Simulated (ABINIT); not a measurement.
The system is MgSe.

```xyz
2
Lattice="0.0000 2.7255 2.7255 2.7255 0.0000 2.7255 2.7255 2.7255 0.0000" Properties=species:S:1:pos:R:3 pbc="T T T"
Se    2.7255    2.7255    2.7255
Mg    0.0000    0.0000    0.0000
```

Base run:

* Program: ABINIT 10.8.3 (patched build)
* Functional: LDA
* Potentials or basis: JTH PAW LDA v2.0
* Cutoff: 517 eV
* k mesh: 8 × 8 × 8
* Occupations: fermi-dirac, width 0.05 eV
* Spin: no spin polarisation

Its results: band gap on the k mesh 1.65 eV, indirect (least direct gap 2.38 eV).

Question: The run is repeated on the same cell with these changes: functional from LDA to TB-mBJ; cutoff from 517 eV to 626 eV; fine-grid cutoff from 1034.03 eV to 1224.51 eV. What comes out?

Answer: Band gap on the k mesh 2.89 eV, indirect (least direct gap 3.89 eV).

Caveats: the constant c of TB-mBJ comes from the pseudo density here, which moves gaps by up to 0.3 eV between sets of potentials (some runs).

Wall-clock times with 2 atoms in the input: LDA band structure, 32 s; TB-mBJ band structure, 4.2 min. They ran on one thread of Intel Xeon Platinum 8488C (Sapphire Rapids). Each time covers all that its run computed. The hosts were shared with other jobs, which can slow a run.
